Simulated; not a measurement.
Relaxed structure of SF6 on the (100) surface of MgO, one molecule per 35.4 Å² (the molecule's atoms stand last):

```
CELL_PARAMETERS angstrom
5.95062 0.00000 0.00000
0.00000 5.95062 0.00000
0.00000 0.00000 27.47158
ATOMIC_POSITIONS crystal
Mg 0.25000 0.25000 0.29121
Mg 0.25000 0.75000 0.29121
Mg 0.75000 0.25000 0.29121
Mg 0.75000 0.75000 0.29121
O 0.50000 0.50000 0.29121
O 0.50000 0.00000 0.29121
O 0.00000 0.50000 0.29121
O 0.00000 0.00000 0.29121
Mg 0.50000 0.50000 0.36779
Mg 0.50000 0.00000 0.36779
Mg 0.00000 0.50000 0.36779
Mg 0.00000 0.00000 0.36779
O 0.75000 0.75000 0.36779
O 0.75000 0.25000 0.36779
O 0.25000 0.75000 0.36779
O 0.25000 0.25000 0.36779
Mg 0.75000 0.75000 0.44459
Mg 0.75000 0.25000 0.44470
Mg 0.25000 0.75000 0.44470
Mg 0.25000 0.25000 0.44462
O 0.00019 0.00019 0.44443
O 0.00019 0.49981 0.44443
O 0.49981 0.00019 0.44443
O 0.49981 0.49981 0.44443
Mg 0.00006 0.00007 0.52071
Mg 0.00007 0.49994 0.52071
Mg 0.49993 0.00006 0.52071
Mg 0.49994 0.49993 0.52071
O 0.25000 0.25000 0.52258
O 0.25000 0.75000 0.52275
O 0.75000 0.25000 0.52275
O 0.75000 0.75000 0.52181
S 0.75000 0.75000 0.68314
F 0.75000 0.75000 0.74117
F 0.75000 0.75000 0.62498
F 0.98332 0.61717 0.68310
F 0.51668 0.88283 0.68310
F 0.88283 0.98332 0.68310
F 0.61717 0.51668 0.68310
```

Level of theory: DFT PBE+D3(BJ), scalar-relativistic, plane waves, PAW. Cutoff 420 eV; k points 3×3×1 on the computed 39-atom cell (Γ-centred); Gaussian smearing, width 0.05 eV; no spin polarisation. A dipole correction removes the field between periodic images along c.

The slab and the molecular layer are also computed alone at these places.

(1) How does the adsorption energy per molecule split into interaction and deformation?

(2) How much charge moves across the plane at z = 15.77 Å, midway between slab and molecule?

(3) How does the density difference (whole less rigid parts, positive where electrons gather), summed over the plane, run along c?

## Answers

(1) E_ads = -0.214 eV: interaction of the rigid parts -0.172 eV, deformation of the slab +0.009 eV, deformation of the molecule with its lateral interactions -0.050 eV.

(2) No net charge (under 0.01 e); half the integral of |Δρ| is 0.02 e.

(3) (z (Å), Δρ (e/Å)): (6.01, 0.000), (6.30, 0.000), (6.44, 0.000), (6.72, 0.000), (7.01, 0.000), (7.15, 0.000), (7.44, 0.000), (7.73, 0.000), (8.01, 0.000), (8.16, 0.000), (8.44, 0.000), (8.73, 0.000), (8.87, 0.000), (9.16, 0.000), (9.44, 0.000), (9.59, 0.000), (9.87, 0.000), (10.16, 0.000), (10.44, 0.000), (10.59, 0.000), (10.87, 0.000), (11.16, 0.000), (11.30, 0.000), (11.59, 0.000), (11.88, 0.000), (12.02, 0.000), (12.30, 0.000), (12.59, 0.000), (12.73, 0.000), (13.02, 0.001), (13.31, 0.001), (13.59, 0.001), (13.74, 0.001), (14.02, -0.001), (14.31, 0.000), (14.45, 0.004), (14.74, 0.005), (15.02, -0.003), (15.17, -0.005), (15.45, -0.008), (15.74, -0.009), (16.03, -0.009), (16.17, -0.009), (16.45, -0.009), (16.74, -0.006), (16.88, -0.001), (17.17, 0.003), (17.46, 0.001), (17.60, 0.001), (17.89, 0.006), (18.17, 0.012), (18.31, 0.012), (18.60, 0.007), (18.89, 0.006), (19.17, 0.000), (19.32, 0.000), (19.60, 0.000), (19.89, 0.000), (20.03, 0.001), (20.32, 0.000), (20.60, 0.000), (20.75, 0.000), (21.03, 0.000), (21.32, 0.000), (21.61, 0.000), (21.75, 0.000), (22.03, 0.000), (22.32, 0.000), (22.46, 0.000), (22.75, 0.000)

Wall time of the runs, where recorded: PBE+D3(BJ) cell relaxation (2 atoms), 1.9 s; PBE+D3(BJ) single point (3 runs, 7 to 39 atoms), 2.1 to 19 s each; PBE+D3(BJ) relaxation (4 runs, 7 to 39 atoms), 11 s to 4 min each. They ran on 4 threads of Arm Neoverse V2 or Intel Xeon 6975P-C (Granite Rapids). Launch command of the longest: `dft run input.yaml --threads 4 --pin off --max-ram 10240MiB --backend cpu --events-out ev --progress --plain --runs-dir out`. This isn't a like-for-like benchmark. The hosts were shared, so the times are rough. The program was a development build.
